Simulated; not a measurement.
Runs of the program on Ir. The structure is hexagonal, space group P6_3/mmc (No. 194). Conventional cell: a = 2.751 Å, b = 2.751 Å, c = 4.462 Å, α = 90.00°, β = 90.00°, γ = 120.00°. Ir (site symmetry -6m2) has 12 Ir at 2.74 to 2.75 Å as nearest neighbours. This isn't the form of Ir at room conditions, which is fcc.

| task | level | cutoff (eV) | basis error allowed | pressure (GPa) | V0 of scaled cells (Å³/atom) | B0 (GPa) |
| --- | --- | --- | --- | --- | --- | --- |
| equation of state | PBE | - | 0.0005 eV/atom | - | 14.57 | 343 |
| equation of state | LDA | - | 0.001 eV/atom | - | (a) | 401 |
| equation of state | r2SCAN | - | 0.001 eV/atom | - | (b) | 373 |
| band structure | LDA | 277 | 0.001 eV/atom | -17.8 | - | - |
| band structure | PBEsol | 277 | 0.001 eV/atom | -12.4 | - | - |

Alike in all rows: potentials or basis all-electron LAPW, scalar-relativistic; no spin polarisation; cell as given; k mesh 11 × 11 × 6; smearing fermi-dirac 0.05 eV.

Q: Estimate the missing entries.

A: (a) 13.91; (b) 14.28.

Caveats: the cell was scaled at fixed shape and fractional positions, which overstates the stiffness of a crystal with free parameters, most of all of layers and chains (some runs).

Wall-clock times with 2 atoms in the input: LDA band structure, 37 s; PBEsol band structure, 46 s; PBE equation of state, 1.9 min; LDA equation of state, 3.9 min; r2SCAN equation of state, 4.6 min. They ran on one thread of Intel Xeon 6975P-C (Granite Rapids) or Intel Xeon at 2.7 GHz. This isn't a like-for-like benchmark. The hosts were shared with other jobs. The program was a development build.
